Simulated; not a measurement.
SbAs across functionals

```
CELL_PARAMETERS angstrom
2.01275 1.16206 3.61233
-2.01275 1.16206 3.61233
0.00000 -2.32412 3.61233
ATOMIC_POSITIONS crystal
Sb 0.50000 0.50000 0.50000
As 0.00000 0.00000 0.00000
```

Atoms are numbered in the order listed.

Conventional cell: a = 4.025 Å, b = 4.025 Å, c = 10.837 Å, α = 90.00°, β = 90.00°, γ = 120.00°. Around Sb (atom 1) lie 6 As at 2.94 Å. As (atom 2) has 6 Sb at 2.94 Å as nearest neighbours.

The geometry is COD entry 9001315, unchecked; take it as a test cell.

No spin–orbit coupling, which matters for the heavy atoms here.

One fixed cell is solved with several functionals by LAPW (all electrons), scalar-relativistically. A positive pressure means that the functional wants a larger cell.

Settings: a Γ-centred 10×10×10 k mesh, Fermi–Dirac smearing of 0.05 eV, basis error target 0.5 meV/atom, no spin polarisation.

Task: One of the runs gave P (GPa) = -5.33, lowest level at Γ above −25 eV, from the valence-band top or, without a gap, the Fermi level (eV) = -13.37. Which setting was it?
A. PBEsol
B. LDA
C. PBE
D. r²SCAN

Result: B. The full set:
```
setting  P (GPa)  lowest level at Γ above −25 eV, from the valence-band top or, without a gap, the Fermi level (eV)
    PBE    -1.09                                                                                             -13.36
    LDA    -5.33                                                                                             -13.37
 PBEsol    -4.08                                                                                             -13.36
 r²SCAN    -2.63                                                                                             -14.01
```

Timing: 4 timed runs behind this (inputs of 2 atoms) took 18 to 70 s of wall time each, on one thread (processor not recorded). The program was a development build.
